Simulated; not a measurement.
# HfC (Fm-3m): a series of runs

One crystal, HfC, is run at these levels: PBE+D3(BJ)-ATM, BPBE, PBE+U; tasks: projected density of states, elastic constants, single point, Wannier functions.

Program: an electronic-structure code. These are calculated values, not measurements. Logs are shortened: lines on timing, memory, paths and dates and some standing lists are left out, and cuts for length are marked.

## (1) Starting point

The structure is cubic, space group Fm-3m (No. 225). The conventional cell has a = 4.650 Å, b = 4.650 Å, c = 4.650 Å, α = 90.00°, β = 90.00°, γ = 90.00°. Around Hf (site symmetry m-3m) lie 6 C at 2.33 Å. C (site symmetry m-3m) is surrounded by 6 Hf at 2.33 Å.

## (2) Projected density of states, PBE+D3(BJ)-ATM, non-collinear spin, ferromagnetic start, spin-orbit coupling

The input, input.yaml:

```yaml
crystal:
  lattice:
    - [0.0, 2.325, 2.325]
    - [2.325, 0.0, 2.325]
    - [2.325, 2.325, 0.0]
  atoms:
    - { symbol: Hf, position: [0.5, 0.5, 0.5], spin: 0.5, spin_axis: [0.5, 0.0, 0.0] }
    - { symbol: C, position: [0.0, 0.0, 0.0] }
hamiltonian:
  xc: pbe
  pseudopotentials: { kind: paw_fr }
  dispersion: d3bjatm
magnetization:
  noncollinear: true
  spin_orbit: true
kpoints:
  mp_grid: { grid: [10, 10, 10] }
scf:
  occupations: { method: fermi_dirac, width: 0.15 }
  n_extra_bands: 6
output:
  forces: true
  stress: true
  eigenvalues: true
  dos: { projected: true, de: 0.05, nscf_kmesh: { grid: [15, 15, 15] } }
```

Potentials or basis: built-in PAW.

Started as:

```
dft run input.yaml --threads 1 --pin off --max-ram 2560MiB --backend cpu --events-out ev --progress --plain --runs-dir out
```

What it wrote:

```text
Warning: output.stress: scf.convergence.dr2_threshold = 1e-7 eV (the SCF's general default) is looser than the 2e-10 eV advised for a printed stress (1e-10 eV for each atom of the cell: 2). What an SCF threshold leaves in a stress goes as its square root, and in the free energy as the threshold itself, and one threshold admits the most on a small cell: of the crystals measured, under no hybrid functional and no lock of the moments, on runs that ended without the residual-converged pass, on stresses that held no estimate of that error, the worst erred by over 100 MPa in a component at 1e-7 eV an atom and by under 5 at 1e-10. Set scf.convergence.dr2_threshold to 2e-10 eV or tighter. The threshold is an SCF's pass mark: one that does not reach it within its budget of iterations ends unconverged, or closes short of it on a stop that the run arms, and scf.convergence.dr2_threshold's page says what that costs each kind of run
Warning: RAYON_NUM_THREADS=1 ignored (pool sized by the plan → 1); use --threads N
scf.n_extra_bands = 6 over 30 filled bands (N_el = 30.0): the run solves 36 bands
Engine: dft, aarch64-unknown-linux-gnu
Pseudopotentials: kind: paw_fr
Pseudopotential: Hf, paw_fr, valence charge 26, recommended cutoff 420 eV (normal), Hf.paw#standard-fr
Pseudopotential: C, paw_fr, valence charge 4, recommended cutoff 420 eV (normal), C.paw#standard-fr
Functional definition: PBE
  parameter kappa = 0.804
  parameter beta = 0.06672455060314922
  exchange = pbe_x(kappa = kappa, mu = beta*pi^2/3)
  correlation = pbe_c(beta = beta)
Crystal: 2 atoms, lattice volume = 25.136 Å³
Basis set: ecut = 420 eV, 531 PW (Γ), exchange–correlation on 48×48×48 points (8 copies of the dense FFT grid, shifted against one another)
Bands: 36, of which v1, the nominal top of the filled ones, is band 30 counted from 1 (29 counted from 0)
Symmetry: 8 space group operations + 8 with time reversal
Magnetic group: BNS 139.537 (UNI 1197), of the structure as read, at distance tolerance 2.9e-5 Å
k-points: 102 of 1000 (time reversal used)
Projection manifold: j_resolved (fully-relativistic pseudo-atomic orbitals)
Non-local potential: Hf, projectors of the file, l = 0: 3, l = 1: 4, l = 2: 4, l = 3: 6
Non-local potential: C, projectors of the file, l = 0: 2, l = 1: 4, l = 2: 2
PAW form: soft (Blöchl's): semilocal exchange-correlation on the pseudo side does not see the compensation charge
PAW one-centre angular grid: Hf, 590 points (default); XC on 64 Gauss nodes
PAW one-centre angular grid: C, 110 points (default); XC on 64 Gauss nodes
Initial density: superposition of atomic densities (chi_scale 0.1, normalization cell, long waves kept (reshape's long-wave potential 0.00 eV rms))
Starting moments: Σ|m| = 0.5 μB on 1 of 2 sites
Initial wavefunctions: pseudopotential atomic-orbital guess
Functional: x = pbe(κ = 0.804, μ = 0.2195149727645171), c = pbe(β = 0.06672455060314922)
SCF iter   1: F=—  HF=-15994.045581 eV  |F-HF|=—  |Δ(HF+E_count)|=         —  Δρ=9.22e-2  dr2=2.93e0  dr2_m=2.33e-1  ethr=3.10e-3  |M|=5.64e-3 ∫|m|=2.74e-2 μB  |m|>n=0.0e0 m-floor=0.0e0 τ_xc=0.0e0 mc-row=0.0e0  β_m=0.30  ⟨swp⟩=4.8  Hψ=14622  notcnv=0
preconditioner: auto → Kerker (q_TF=auto, 2.810 Å⁻¹)  [metal: Δε(μ)=0.114 eV  Ē_g=17.016 eV  σ=0.150 eV  W_gap=0.19  n_scr=14 (ndim 8)  ℏωp=39.2 eV  f_vac=0.000  D(μ)=0.19/eV (n_scr^D=0)]
spin=Noncollinear: Kerker preconditioning applied to the charge; magnetization (m_x, m_y, m_z) channels mix plain (no charge-response kernel on spin).
SCF iter   2: F=—  HF=-15993.644697 eV  |F-HF|=—  |Δ(HF+E_count)|=   4.01e-1  Δρ=5.54e-2  dr2=1.01e0  dr2_m=1.16e-1  ethr=3.10e-3  |M|=4.77e-3 ∫|m|=2.25e-2 μB  |m|>n=0.0e0 m-floor=0.0e0 τ_xc=1.7e-6 mc-row=0.0e0  β_m=0.30  ⟨swp⟩=2.0  Hψ=5127  notcnv=0  defer=34
SCF iter   3: F=—  HF=-15993.436068 eV  |F-HF|=—  |Δ(HF+E_count)|=   2.09e-1  Δρ=3.16e-2  dr2=4.66e-2  dr2_m=5.74e-2  ethr=3.10e-3  |M|=4.70e-3 ∫|m|=1.90e-2 μB  |m|>n=0.0e0 m-floor=0.0e0 τ_xc=1.7e-6 mc-row=0.0e0  β_m=0.30  ⟨swp⟩=2.0  Hψ=5528  notcnv=0  defer=34
SCF iter   4: F=—  HF=-15993.442711 eV  |F-HF|=—  |Δ(HF+E_count)|=   6.64e-3  Δρ=2.23e-2  dr2=8.46e-3  dr2_m=2.86e-2  ethr=1.55e-4  |M|=3.22e-3 ∫|m|=1.53e-2 μB  |m|>n=0.0e0 m-floor=0.0e0 τ_xc=1.4e-6 mc-row=0.0e0  β_m=0.30  ⟨swp⟩=2.1  Hψ=6914  notcnv=0  defer=26
SCF iter   5: F=—  HF=-15993.443184 eV  |F-HF|=—  |Δ(HF+E_count)|=   4.74e-4  Δρ=1.57e-2  dr2=9.80e-4  dr2_m=1.43e-2  ethr=2.82e-5  |M|=2.09e-3 ∫|m|=1.23e-2 μB  |m|>n=0.0e0 m-floor=0.0e0 τ_xc=1.1e-6 mc-row=0.0e0  β_m=0.30  ⟨swp⟩=2.0  Hψ=6718  notcnv=0  defer=26
SCF iter   6: F=—  HF=-15993.443442 eV  |F-HF|=—  |Δ(HF+E_count)|=   2.57e-4  Δρ=1.11e-2  dr2=6.40e-4  dr2_m=7.11e-3  ethr=3.27e-6  |M|=1.34e-3 ∫|m|=9.91e-3 μB  |m|>n=0.0e0 m-floor=0.0e0 τ_xc=7.7e-7 mc-row=0.0e0  β_m=0.30  ⟨swp⟩=2.0  Hψ=5743  notcnv=0  defer=26
SCF iter   7: F=—  HF=-15993.443662 eV  |F-HF|=—  |Δ(HF+E_count)|=   2.20e-4  Δρ=7.86e-3  dr2=3.23e-5  dr2_m=3.56e-3  ethr=2.13e-6  |M|=8.37e-4 ∫|m|=7.81e-3 μB  |m|>n=0.0e0 m-floor=0.0e0 τ_xc=5.2e-7 mc-row=0.0e0  β_m=0.30  ⟨swp⟩=2.0  Hψ=6004  notcnv=0  defer=26
Mixer restart at iter 7: flushing history
spin-set hold released at iteration 7 (site moments contracting): the magnetisation degrees of freedom join the quasi-Newton model from the next iteration; the mixer history was flushed
SCF iter   8: F=—  HF=-15993.443869 eV  |F-HF|=—  |Δ(HF+E_count)|=   2.08e-4  Δρ=5.55e-3  dr2=2.27e-5  dr2_m=1.78e-3  ethr=1.08e-7  |M|=5.03e-4 ∫|m|=6.44e-3 μB  |m|>n=0.0e0 m-floor=0.0e0 τ_xc=3.4e-7 mc-row=0.0e0  β_m=0.65  ⟨swp⟩=2.2  Hψ=6155  notcnv=0  defer=10
SCF iter   9: F=—  HF=-15993.444141 eV  |F-HF|=—  |Δ(HF+E_count)|=   2.72e-4  Δρ=2.88e-4  dr2=1.49e-5  dr2_m=1.83e-6  ethr=7.57e-8  |M|=2.07e-4 ∫|m|=1.88e-3 μB  |m|>n=0.0e0 m-floor=0.0e0 τ_xc=1.9e-8 mc-row=0.0e0  β_m=0.54  ⟨swp⟩=2.0  Hψ=6796  notcnv=0  defer=10
SCF iter  10: F=—  HF=-15993.444119 eV  |F-HF|=—  |Δ(HF+E_count)|=   2.15e-5  Δρ=1.38e-4  dr2=1.04e-6  dr2_m=1.10e-6  ethr=4.96e-8  |M|=1.78e-4 ∫|m|=1.54e-3 μB  |m|>n=0.0e0 m-floor=0.0e0 τ_xc=1.2e-8 mc-row=0.0e0  β_m=0.77  ⟨swp⟩=2.5  Hψ=7435  notcnv=0  defer=8
SCF iter  11: F=—  HF=-15993.444121 eV  |F-HF|=—  |Δ(HF+E_count)|=   1.42e-6  Δρ=7.62e-5  dr2=2.54e-7  dr2_m=3.35e-7  ethr=3.46e-9  |M|=1.01e-4 ∫|m|=8.54e-4 μB  |m|>n=0.0e0 m-floor=0.0e0 τ_xc=3.5e-9 mc-row=0.0e0  β_m=0.88  ⟨swp⟩=2.0  Hψ=6674  notcnv=0  defer=8
SCF iter  12: F=—  HF=-15993.444121 eV  |F-HF|=—  |Δ(HF+E_count)|=   5.43e-7  Δρ=1.33e-5  dr2=1.17e-8  dr2_m=1.02e-8  ethr=3.33e-10  |M|=1.82e-5 ∫|m|=1.50e-4 μB  |m|>n=0.0e0 m-floor=0.0e0 τ_xc=1.4e-10 mc-row=0.0e0  β_m=0.94  ⟨swp⟩=6.5  Hψ=17332  notcnv=0
SCF iter  13: F=—  HF=-15993.444121 eV  |F-HF|=—  |Δ(HF+E_count)|=   1.80e-8  Δρ=3.30e-6  dr2=1.24e-9  dr2_m=6.27e-10  ethr=3.90e-11  |M|=4.50e-6 ∫|m|=3.74e-5 μB  |m|>n=0.0e0 m-floor=0.0e0 τ_xc=1.1e-11 mc-row=0.0e0  β_m=0.97  ⟨swp⟩=4.1  Hψ=10841  notcnv=0
SCF iter  14: F=-15993.444121 eV  HF=-15993.444121 eV  |F-HF|=1.78e-10  |Δ(HF+E_count)|=  8.99e-10  Δρ=8.43e-7  dr2=1.57e-10  dr2_m=9.22e-12  ethr=4.14e-12  |M|=5.20e-7 ∫|m|=4.63e-6 μB  |m|>n=0.0e0 m-floor=0.0e0 τ_xc=2.3e-14 mc-row=0.0e0  ⟨swp⟩=4.3  Hψ=11210  notcnv=0
WARN: the starting moments were not kept: the SCF closed with an absolute magnetisation of 4.6e-6 μB, where they sum to 0.5 μB in size (1 site). That is at most 0.1 of that sum. Measured as dr2_m measures the in/out step, that magnetisation stands 5.5e-12 eV from none, at or under the dr2_threshold of 1.0e-7 eV: it is no larger than a step whose dr2_m would equal this threshold. The system may hold no moment; this SCF shows only that its start led to no more than that. To try another start: raise the starting moments (crystal.atoms[].spin, magnetization.per_species, magnetization.initial_magnetization, or on a non-collinear deck that types none of these the spinor_matrix: blocks that start its atoms; where the total moment is fixed, keep their sum and leave initial_magnetization as it is; typed ones take the place of any that the run laid by itself, positive ones on a crystal's lanthanoids without a Hubbard term where scf.initial_density.shell_occupations: [] is typed) or, if the notice of its spin-set hold's release reads "site moments contracting" or "site moments show no strong build", lengthen the hold (scf.mixing.spin_hold: { on: { confirm: 4 } }). Each may lead to a state that holds a moment. A second SCF, from the converged charge density, with the starting moments and any scf.initial_density.shell_occupations laid on it anew, would have followed, and was not run: the deck does not ask for one (magnetization.retry_lost_moments is false, the default). To let it run, set magnetization.retry_lost_moments: true and run the deck again, where that key's refused combinations let it; where memory then withholds it, that run's warning says so.
SCF 1 converged in 14 iterations: F = -15993.444121 eV  dr2 = 1.57e-10
NSCF: frozen V_eff on 288 k-points
SCF converged after 14 iterations
Magnetization: |M| = 0.0000 μB,  M = (-0.0000, -0.0000, -0.0000) μB
Absolute magnetization: 0.0000 μB (∫|m|, with the PAW one-centre terms)
  site 0: m = (+0.0000, -0.0000, +0.0000) μB, |m| = 0.0000 μB  (R = 0.96 Å)
  site 1: m = (-0.0000, +0.0000, +0.0000) μB, |m| = 0.0000 μB  (R = 0.96 Å)
Free energy (F): -15993.444121 eV
Harris-Foulkes:  -15993.444121 eV  (|F-HF|=1.78e-10)
Internal energy: -15993.420832 eV  (E = F + TS)
E sigma→0 (E₀):  -15993.432477 eV
Entropy (-TS):   -0.023289 eV (-11.645 meV/atom)
Fermi energy:    20.149839 eV
--- Per-component energies (eV) ---
  E_band       = 111.624253
  E_kinetic    = 511.584596
  E_local      = -4986.204001  (includes V_loc(G=0)·N_el)
  E_nonlocal   = -1218.409519
  E_hartree    = 2357.394616
  E_xc         = -348.605251
  E_vxc        = -326.895945  (∫ρ·V_xc dr)
  E_paw        = -7045.083653  (= ΣΔE_a)
  E_vpaw       = 1416.760284  (= ΣTr[D̂ρ^β])
  E_aug_tail   = 0.000006  (compensation charges beyond the density's cutoff)
  E_ewald      = -5263.440471
  E_disp       = -0.657155  (pairwise vdW)
  E_smearing   = -0.023289  (= −TS)
  E_closure    = 0.000000  (closes the sum)
  Σ components = -15993.444121   (vs F -15993.444121, Δ=0.00e0)
--- Forces (eV/Å), atoms counted from 1 ---
  atom   1  Hf     0.00000000     0.00000000     0.00000000
  atom   2  C      0.00000000    -0.00000000     0.00000000
  max |Σ_I F_I| component: 1.32e-23 eV/Å
--- Stress (GPa, compression-positive) ---
       -4.392729       0.000000       0.000000
        0.000000      -4.392729       0.000000
        0.000000       0.000000      -4.392729
  P = ⅓ Tr σ = -4.3927 GPa (-43.927 kbar)
--- Band table (eV; the first three rows and the last of 102) ---
  k-point 0: bands = ["-40.8789", "-40.8789", "-15.0801", "-15.0801", "-7.2493", "-7.2493", "-7.2493", "-7.2493", "7.7986", "7.7986", "8.2392", "8.2392", "8.2392", "8.2392", "8.2486", "8.2486", "9.9364", "9.9364", "9.9777", "9.9777", "9.9998", "9.9998", "9.9998", "9.9998", "21.0387", "21.0387", "21.2216", "21.2216", "21.2216", "21.2216", "21.3887", "21.3887", "21.3887", "21.3887", "21.6838", "21.6838"]
  k-point 1: bands = ["-40.8750", "-40.8750", "-15.0953", "-15.0953", "-7.3113", "-7.3113", "-7.2572", "-7.2572", "8.0306", "8.0306", "8.2406", "8.2406", "8.2484", "8.2484", "8.2550", "8.2550", "9.9421", "9.9421", "9.9782", "9.9782", "9.9985", "9.9985", "9.9995", "9.9995", "19.7658", "19.7658", "20.1385", "20.1385", "20.1687", "20.1687", "21.8918", "21.8918", "21.8929", "21.8929", "22.3391", "22.3391"]
  k-point 2: bands = ["-40.8648", "-40.8648", "-15.1353", "-15.1353", "-7.4682", "-7.4682", "-7.2778", "-7.2778", "8.2135", "8.2135", "8.2443", "8.2443", "8.2481", "8.2481", "8.7557", "8.7557", "9.9620", "9.9620", "9.9808", "9.9808", "9.9959", "9.9959", "10.0036", "10.0036", "17.9928", "17.9928", "18.8756", "18.8756", "18.9325", "18.9325", "22.5851", "22.5851", "22.6482", "22.6482", "22.9237", "22.9237"]
  k-point 101: bands = ["-40.8245", "-40.8245", "-15.2860", "-15.2860", "-7.7785", "-7.7785", "-7.6158", "-7.6158", "8.2359", "8.2359", "8.2445", "8.2445", "8.2564", "8.2564", "9.8604", "9.8604", "9.9771", "9.9771", "9.9885", "9.9885", "9.9995", "9.9995", "10.4926", "10.4926", "17.1020", "17.1020", "17.4012", "17.4012", "17.6935", "17.6935", "22.7852", "22.7852", "24.7634", "24.7634", "26.8074", "26.8074"]
```

It took 82 s on 1 thread of Arm Neoverse V2, shared host; peak memory 0.52 GiB.

Results:

```
Free energy                          : -15993.4441 eV
Pressure                             : -4.4 GPa
Band gap on the k mesh               : none (metal or under the smearing width)
Net moment                           : 0.00 μB per cell
Absolute moment                      : 0.00 μB per cell
Density of states at the Fermi level : 0.22 states/eV per cell
```

States per cell in windows of 1 eV (zero at the Fermi level; states under -8 eV left out):
| from (eV) | total | Hf 5d j=2.5 | Hf 5d j=1.5 | C 2p j=1.5 | C 2p j=0.5 | Hf 6s j=0.5 | C 2s j=0.5 |
| --- | --- | --- | --- | --- | --- | --- | --- |
| -8.0 | 0.00 | 0.00 | 0.00 | 0.00 | 0.00 | 0.00 | 0.00 |
| -7.0 | 0.01 | 0.00 | 0.00 | 0.00 | 0.00 | 0.00 | 0.00 |
| -6.0 | 0.30 | 0.07 | 0.05 | 0.09 | 0.04 | 0.03 | 0.01 |
| -5.0 | 0.85 | 0.17 | 0.12 | 0.31 | 0.12 | 0.07 | 0.03 |
| -4.0 | 0.72 | 0.13 | 0.09 | 0.34 | 0.09 | 0.04 | 0.02 |
| -3.0 | 2.80 | 0.67 | 0.50 | 0.96 | 0.55 | 0.01 | 0.03 |
| -2.0 | 0.97 | 0.23 | 0.17 | 0.32 | 0.21 | 0.00 | 0.01 |
| -1.0 | 0.35 | 0.06 | 0.05 | 0.13 | 0.09 | 0.00 | 0.00 |
| 0.0 | 0.33 | 0.09 | 0.06 | 0.12 | 0.04 | 0.00 | 0.00 |
| 1.0 | 0.52 | 0.20 | 0.15 | 0.10 | 0.05 | 0.01 | 0.01 |
| 2.0 | 0.69 | 0.27 | 0.22 | 0.10 | 0.05 | 0.01 | 0.01 |
| 3.0 | 0.87 | 0.36 | 0.29 | 0.10 | 0.05 | 0.02 | 0.02 |
| 4.0 | 1.19 | 0.51 | 0.43 | 0.11 | 0.05 | 0.03 | 0.02 |
| 5.0 | 1.71 | 0.79 | 0.60 | 0.17 | 0.06 | 0.05 | 0.01 |
| 6.0 | 0.71 | 0.31 | 0.30 | 0.05 | 0.02 | 0.02 | 0.01 |
| 7.0 | 0.00 | 0.00 | 0.00 | 0.00 | 0.00 | 0.00 | 0.00 |

Moments on the atoms (μB; x, y, z):
```
Hf  0.00 0.00 0.00
C   0.00 0.00 0.00
```

Caveat: pairwise dispersion overbinds metals, which lowers pressure and volume; the starting moments weren't kept; the thresholds are loose for stress.

## (3) Elastic constants, BPBE (volume scaled by 1.15)

The input, input.yaml:

```yaml
crystal:
  lattice: { a: 4.87175642, b: 4.87175642, c: 4.87175642, alpha: 90.0, beta: 90.0, gamma: 90.0 }
  space_group: 225
  reduce_to_primitive: true
  atoms:
    - { symbol: Hf, wyckoff: "4b", position: [0.5, 0.0, 0.0] }
    - { symbol: C, wyckoff: "4a", position: [0.0, 0.0, 0.0] }
hamiltonian:
  xc: { exchange: b88, correlation: pbe }
  pseudopotentials: { kind: nc }
kpoints:
  mp_grid: { grid: [8, 8, 8] }
scf:
  occupations: { method: fermi_dirac, width: 0.025 }
output:
  forces: true
  stress: true
elastic:
  mode: relaxed_ion
  stencil: two_point
```

Potentials or basis: PseudoDojo standard (PBE files) with NC.

Started as:

```
dft run input.yaml --threads 1 --pin off --max-ram 2560MiB --backend cpu --events-out ev --progress --plain --runs-dir out
```

Wall time 23 s (1 thread of Arm Neoverse V2, shared host); peak memory 0.4 GiB.

Results (log left out):

- Free energy: -1702.0180 eV
- Pressure: -24.7 GPa
- Band gap on the k mesh: none (metal or under the smearing width)
- Elastic constants C11, C12, C44: 260, 63, 159 GPa
- Voigt bulk modulus: 129 GPa

Levels at points of the mesh, in eV from the Fermi level:
| k point | band 6 | band 7 | band 8 | band 9 | band 10 | band 11 |
| --- | --- | --- | --- | --- | --- | --- |
| (0.00, 0.00, 0.00) | 1.02 | 1.02 | 1.02 | 1.41 | 1.41 | 1.41 |
| (0.00, 0.00, -0.50) | -5.44 | -2.47 | -2.47 | 4.61 | 4.61 | 5.00 |
| (0.00, -0.50, -0.50) | -2.55 | -1.25 | -0.12 | -0.12 | 4.59 | 5.75 |

Elastic tensor in Voigt notation (GPa, in the Cartesian axes of the cell as first typed):
```
260  63  63   0   0   0
 63 260  63   0   0   0
 63  63 260   0   0   0
  0   0   0 159   0   0
  0   0   0   0 159   0
  0   0   0   0   0 159
```

Caveat: the potentials were made for another functional, which shifts forces and pressure; the cell is more than 3 GPa from zero pressure, which shifts response properties; elastic constants of metals need much finer meshes, so these are rough. Spin-orbit coupling is left out, which matters for the levels of Hf.

(Continued in part 2 of 3.)
